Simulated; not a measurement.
**Response of HfPt to small distortions**

```
Hf Pt
1.0
     3.23000    0.00000    0.00000
     0.00000    3.23000    0.00000
     0.00000    0.00000    3.23000
Hf Pt
1 1
Direct
  0.00000 0.00000 0.00000
  0.50000 0.50000 0.50000
```

Atoms are numbered in the order listed.

The geometry is COD entry 1522741, unchecked; take it as a test cell.

Spin–orbit coupling is left out, though it moves levels of the heavy atoms by tenths of an eV or more.

Level of theory: DFT, PBEsol, all-electron LAPW, scalar-relativistic.

Settings: a Γ-centred 11×11×11 k mesh, Fermi–Dirac smearing of 0.03 eV, basis error target 1 meV/atom, no spin polarisation.

The unchanged cell is at 13.09 GPa.

In a metal, stresses and small energies carry noise from the k mesh.

x, y and z are the Cartesian axes of the cell as listed; fractional coordinates follow a strain, and an engineering shear is twice the off-diagonal strain component.

Problem. One change gave: energy change +1 meV/atom; stress change (xx, yy, zz, yz, xz, xy) 0.07, 0.07, 0.07, 0.60, 0.60, 0.60 GPa, compression positive. Which change was it?
A. equal xy, yz and zx engineering shear strains of +2 %
B. equal xy, yz and zx engineering shear strains of -2 %
C. equal xy, yz and zx engineering shear strains of +1 %
D. equal xy, yz and zx engineering shear strains of -1 %

Solution. D. For equal xy, yz and zx engineering shear strains of -2 %: energy change +4 meV/atom; stress change (xx, yy, zz, yz, xz, xy) 0.24, 0.24, 0.24, 1.39, 1.39, 1.39 GPa, compression positive. For equal xy, yz and zx engineering shear strains of +1 %: energy change under 1 meV/atom; stress change (xx, yy, zz, yz, xz, xy) 0.07, 0.07, 0.07, -0.53, -0.53, -0.53 GPa, compression positive. For equal xy, yz and zx engineering shear strains of +2 %: energy change +4 meV/atom; stress change (xx, yy, zz, yz, xz, xy) 0.24, 0.24, 0.24, -1.11, -1.11, -1.11 GPa, compression positive.

Run times: 5 timed runs behind this (inputs of 2 atoms) needed 27 to 83 s of wall time each (median 65 s), on one thread of Intel Xeon 6975P-C (Granite Rapids) or Intel Xeon Platinum 8488C (Sapphire Rapids). Launch command: `dft run input.yaml --threads 1 --pin off --max-ram 3072MiB --backend cpu --events-out ev --progress --plain --runs-dir out`. The hosts were shared, so the times are rough. The program was a development build.
